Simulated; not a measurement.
## MnAu: single point with PBEsol

The system is MnAu.

```
CELL_PARAMETERS angstrom
3.20776 0.00000 0.00000
0.00000 3.20776 0.00000
0.00000 0.00000 3.20776
ATOMIC_POSITIONS crystal
Au 0.00000 0.00000 0.00000
Mn 0.50000 0.50000 0.50000
```

The cell comes from a database or a generator and needn't be the stable form of this composition.

```json
{"Program": "unnamed code", "Task": "single point", "Functional": "PBEsol", "Potentials or basis": "built-in PAW", "Cutoff": "420 eV (not typed: the program's choice for these potentials)", "k mesh": "8 × 8 × 8", "Occupations": "fermi-dirac, width 0.05 eV", "Spin": "collinear spin, ferromagnetic start", "Starting moments": "[0.0, 4.0] μB"}
```

```yaml
Pressure: -6.1 GPa
Band_gap_on_the_k_mesh: none (metal or under the smearing width)
Net_moment: 4.06 μB per cell
Absolute_moment: 4.20 μB per cell
Site_moments: Au +0.08; Mn +3.88 μB
```

Levels at points of the mesh, in eV from the Fermi level:
Spin up:
| k point | band 16 | band 17 | band 18 | band 19 | band 20 | band 21 | band 22 | band 23 |
| --- | --- | --- | --- | --- | --- | --- | --- | --- |
| (0.00, 0.00, 0.00) | -2.36 | -1.47 | -1.47 | -1.47 | 6.11 | 6.11 | 6.11 | 11.44 |
| (0.00, 0.00, -0.50) | -2.67 | -2.67 | -2.19 | -2.15 | -1.27 | 12.02 | 12.02 | 12.10 |
| (0.00, -0.50, -0.50) | -1.89 | -1.24 | -1.24 | -0.98 | -0.98 | 2.45 | 5.02 | 12.72 |
| (-0.50, -0.50, -0.50) | -2.98 | -1.86 | -1.86 | 3.14 | 5.40 | 5.45 | 5.45 | 5.45 |
Spin down:
| k point | band 11 | band 12 | band 13 | band 14 | band 15 | band 16 | band 17 | band 18 | band 19 | band 20 |
| --- | --- | --- | --- | --- | --- | --- | --- | --- | --- | --- |
| (0.00, 0.00, 0.00) | -5.95 | -3.95 | -3.95 | -3.95 | 0.84 | 0.84 | 1.85 | 1.85 | 1.85 | 6.63 |
| (0.00, 0.00, -0.50) | -4.49 | -4.49 | -4.01 | -3.68 | -2.09 | -0.02 | 0.57 | 0.57 | 1.43 | 2.38 |
| (0.00, -0.50, -0.50) | -4.76 | -4.76 | -2.97 | -1.49 | -0.58 | -0.58 | 1.16 | 1.89 | 1.89 | 2.15 |
| (-0.50, -0.50, -0.50) | -5.66 | -2.92 | -2.92 | -1.25 | -1.25 | -1.25 | 2.19 | 2.19 | 3.12 | 6.87 |

Run time: 2.9 s on 2 threads of Arm Neoverse V2, with other jobs on the host, peak memory 0.33 GiB.

Caveat: the PAW data sets come from PBE, with cores solved anew for the run's functional, which leaves a small shift of forces and pressure. Spin-orbit coupling is left out, which matters for the levels of Au.
